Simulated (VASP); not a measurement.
Here is a VASP 6.6.1 calculation.

File INCAR:

```
SYSTEM = LiTaO3
PREC     = Accurate       ! precision mode
ENCUT    = 600            ! plane-wave cutoff, eV
EDIFF    = 1E-8           ! SCF threshold, eV
ISMEAR   = 0              ! smearing method
SIGMA    = 0.03           ! smearing width, eV
LREAL    = .False.        ! projectors in reciprocal space
LASPH    = .True.         ! aspherical terms in the spheres
NELM     = 80             ! most SCF steps
ALGO     = Fast           ! electronic algorithm
ISIF     = 2              ! what is computed and relaxed
LWAVE    = .False.        ! write WAVECAR
LCHARG   = .False.        ! write CHGCAR
GGA      = CA             ! functional
LEPSILON = .True.         ! dielectric tensor by DFPT
KPAR     = 4
```

KPOINTS

```
regular mesh
0
Gamma
  9 9 8
  0 0 0
```

File POSCAR:

```
LiTaO3                                  
1.0
    2.5380949056      1.4653697770      4.5577880262
   -2.5380949056      1.4653697770      4.5577880262
    0.0000000000     -2.9307395539      4.5577880262
  Li              Ta              O             
     2     2     6
Direct
     0.2834758681096325    0.2834758681096325    0.2834758681096325
     0.7834758681096325    0.7834758681096325    0.7834758681096325
     0.9990384861942363    0.9990384861942363    0.9990384861942363
     0.4990384861942362    0.4990384861942362    0.4990384861942362
     0.1125010662522388    0.3717218540563427    0.7243627253875599
     0.7243627253875599    0.1125010662522388    0.3717218540563427
     0.3717218540563427    0.7243627253875599    0.1125010662522388
     0.2243627253875598    0.8717218540563427    0.6125010662522388
     0.8717218540563427    0.6125010662522388    0.2243627253875598
     0.6125010662522388    0.2243627253875598    0.8717218540563427
```

Potentials or basis: VASP PAW LDA potentials, release 64 (Li_sv, Ta_pv, O).

Command:

```sh
$ cat potpaw_LDA.64/Li_sv/POTCAR potpaw_LDA.64/Ta_pv/POTCAR potpaw_LDA.64/O/POTCAR > POTCAR
$ mpirun -np 4 vasp_std > vasp.out
```

What does it give for the electronic dielectric tensor (diagonal)?

22.82, 22.82, 8.23.

Estimate the Born charges (mean of the diagonal).

Li +1.18; Ta +7.31; O -2.83 e.

Predict the band gap on the k mesh.

3.74 eV, indirect (least direct gap 3.77 eV).

Electronic dielectric tensor:
```
22.82  0.00  0.00
 0.00 22.82  0.00
 0.00  0.00  8.23
```

Caveat: spin-orbit coupling is left out, which moves the levels of the heavy elements; an odd mesh through Γ misses points on the zone boundary, where band edges often lie.

The VASP run behind this (10 atoms in its input) needed 2.5 h of wall time on 4 MPI ranks of Intel Xeon Platinum 8259CL (Skylake/Cascade Lake). The host was shared with other jobs.
